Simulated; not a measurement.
## Rb₂PdCl₄: zone-centre modes

Computed with DFT PBEsol, scalar-relativistic, plane waves, PAW. The runs took a 420 eV cutoff, a Γ-centred 4×4×6 mesh and Gaussian smearing (0.05 eV). No spin polarisation.

The starting cell (relaxed at this level; it needn't be the usual structure):

```
Rb Pd Cl
1.0
     7.17021    0.00000    0.00000
     0.00000    7.17021    0.00000
     0.00000    0.00000    4.32043
Rb Pd Cl
2 1 4
Direct
  0.00000 0.50000 0.50000
  0.50000 0.00000 0.50000
  0.00000 0.00000 0.00000
  0.22638 0.22638 0.00000
  0.77362 0.77362 0.00000
  0.77362 0.22638 0.00000
  0.22638 0.77362 0.00000
```

Harmonic modes by finite displacements of 0.02 Å, without the LO–TO term.

Problem. At this geometry, is the structure stable against these modes?

Solution. Yes: no mode is imaginary beyond 10 cm⁻¹, and only the three translations lie near zero.

Problem. List the wavenumbers in cm⁻¹.

Solution. 0, 0, 0, 67, 67, 69, 76, 76, 81, 81, 82, 94, 110, 155, 177, 177, 183, 274, 303, 331, 331.

Cost: 1 run of about 1.7 core-minutes, on Arm Neoverse V2 (shared hosts).